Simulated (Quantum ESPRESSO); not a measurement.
## B2Ru under changes of volume

One of the cells (8.972 Å³/atom); the others are scaled copies at fixed shape and fractional positions:

```
Ru B
1.0
     2.86500    0.00000    0.00000
     0.00000    4.64500    0.00000
     0.00000    0.00000    4.04500
Ru B
2 4
Direct
  0.50000 0.50000 0.15080
  0.00000 0.00000 0.84920
  0.50000 0.69100 0.63900
  0.50000 0.30900 0.63900
  0.00000 0.19100 0.36100
  0.00000 0.80900 0.36100
```

| Item | Value |
| --- | --- |
| Program | Quantum ESPRESSO 7.5 |
| Functional | LDA |
| Potentials or basis | GBRV 1.5 LDA |
| Cutoff | 612 eV |
| Density cutoff | 4898 eV |
| k mesh | 9 × 6 × 7 |
| Occupations | fermi-dirac, width 0.05 eV |
| Spin | no spin polarisation |

```csv
volume (Å³/atom),energy over the lowest point (meV/atom),pressure (GPa)
8.433,7.52,10.5
8.613,0.00,2.9
8.792,0.55,-3.9
8.972,?,?
9.151,22.72,-15.6
9.331,42.95,-20.6
9.510,68.45,-25.0
```

What does the run at 8.972 Å³/atom give?

Energy over the lowest point 8.37 meV/atom; pressure -10.1 GPa.

Worked out: A Birch-Murnaghan fit of order 3 (a polynomial in V^(-2/3)) to the other rows has its minimum at 8.69 Å³/atom with B0 = V·E''(V) = 333 GPa and B' = 4.1 at fixed shape and positions, which overstates the stiffness. It gives 8.39 meV/atom at 8.972 Å³/atom, against the run's 8.37, and -dE/dV = -10.0 GPa, against -10.1.

Energies are extrapolated to zero smearing.

Time and hardware: 7 timed runs behind this (LDA single point; inputs of 6 atoms) needed 52 to 75 s of wall time each (median 60 s), on 2 MPI ranks of Intel Xeon Platinum 8259CL (Skylake/Cascade Lake). Launch command: `OMP_NUM_THREADS=1 mpirun -n 2 pw.x -nk 2 -in pw.in > pw.out`. The hosts were shared, so the times are rough.
